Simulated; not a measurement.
**MnAu: the effect of functional**

Crystal: MnAu.

```
Au Mn
1.0
     3.23069    0.00000    0.00000
     0.00000    3.23069    0.00000
     0.00000    0.00000    3.35342
Au Mn
1 1
Direct
  0.00000 0.00000 0.00000
  0.50000 0.50000 0.50000
```

The cell comes from a database or a generator and needn't be the stable form of this composition.

The cell isn't the ideal one: volume scaled by 1.04.

Alike in all runs:

* Program: an electronic-structure code
* Task: single point
* Potentials or basis: built-in PAW
* k mesh: 8 × 8 × 8
* Occupations: fermi-dirac, width 0.05 eV
* Spin: collinear spin, ferromagnetic start
* Starting moments: [0.0, 4.0] μB

```csv
functional,cutoff,pressure (GPa),moment (μB)
LDA,420 eV (not typed: the program's choice for these potentials),-15.7,4.12
PBEsol,420 eV (not typed: the program's choice for these potentials),?,?
r2SCAN,500 eV (not typed: the program's choice for these potentials),-5.8,4.39
```

Q: What does the run with functional PBEsol give?

A: Pressure -11.0 GPa; moment 4.20 μB.

Caveats: the PAW data sets come from PBE, with cores solved anew for the run's functional, which leaves a small shift of forces and pressure; the magnetic or orbital state may not be the lowest (some runs).

Wall-clock times with 2 atoms in the input: LDA single point, 14 s; PBEsol single point, 16 s; r2SCAN single point, 34 s. They ran on 2 threads of Intel Xeon at 2.5 GHz (Skylake/Cascade Lake). The times give a sense of scale, and aren't a controlled comparison. The hosts were shared, so the times are rough. The program was a development build.
